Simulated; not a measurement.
Crystal: InP.

```
CELL_PARAMETERS angstrom
4.16811 0.00000 0.00000
-2.08406 3.60969 0.00000
0.00000 0.00000 6.83999
ATOMIC_POSITIONS crystal
In 0.33333 0.66667 0.00020
In 0.66667 0.33333 0.50020
P 0.33333 0.66667 0.37480
P 0.66667 0.33333 0.87480
```

Measurements of this composition are mostly on another form, of space group No. 216.

Base run:

```yaml
Program: an electronic-structure code
Functional: r2SCAN
Potentials_or_basis: all-electron LAPW, scalar-relativistic
Cutoff: 220 eV (chosen from the basis error)
Basis_error_allowed: 0.002 eV/atom
k_mesh: 7 × 7 × 4
Occupations: fermi-dirac, width 0.05 eV
Spin: no spin polarisation
```

Its results: band gap on the k mesh 1.11 eV, direct; pressure 0.1 GPa.

Task: The run is repeated on the same cell with these changes: functional from r2SCAN to PBEsol. What comes out?

Result: Band gap on the k mesh 0.56 eV, direct; pressure -0.9 GPa.

r2SCAN gives the wider gap, since meta-GGAs in the generalised Kohn-Sham scheme recover part of the derivative discontinuity.

Caveats: spin-orbit coupling is left out, which moves the levels of the heavy elements.

Wall time of the runs with 4 atoms in the input: PBEsol band structure, 22 s; r2SCAN band structure, 24 s. They ran on 2 threads of Arm Neoverse V2. Each time covers all that its run computed. The hosts were shared, so the times are rough. The program was a development build.
